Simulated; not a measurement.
NiO2, 3 atoms in the cell. Symmetry: P-3m1, No. 164, trigonal system. Conventional cell: a = 2.799 Å, b = 2.799 Å, c = 4.618 Å, α = 90.00°, β = 90.00°, γ = 120.00°. Around Ni (site symmetry -3m) lie 6 O at 1.88 Å. O (site symmetry 3m) has 3 Ni at 1.88 Å as nearest neighbours. The cell comes from a database or a generator and needn't be the stable form of this composition.

```yaml
Program: an electronic-structure code
Task: single point
Functional: PBE
Potentials_or_basis: built-in PAW
Cutoff: "420 eV (not typed: the program's choice for these potentials)"
k_mesh: 9 × 9 × 5
Occupations: fermi-dirac, width 0.05 eV
Spin: collinear spin, ferromagnetic start
Starting_moments: "[2.0, 0.0, 0.0] μB"
Fixed_moment: 2 μB
```

Potentials or basis: built-in PAW.

The run is started by

```console
$ dft run input.yaml --threads 2 --pin off --max-ram 5632MiB --backend cpu --events-out ev --progress --plain --runs-dir out
```

Hardware: 2 threads of Intel(R) Xeon(R) 6975P-C (Granite Rapids), on a shared host.

**Question.** How long does it take, and how much memory?

**Answer.** Wall time 2.5 s on 2 threads of Intel(R) Xeon(R) 6975P-C (Granite Rapids), with other jobs on the host, peak memory 0.33 GiB. Counts: scf iterations 12, plane waves 603, k points 50, bands 20.
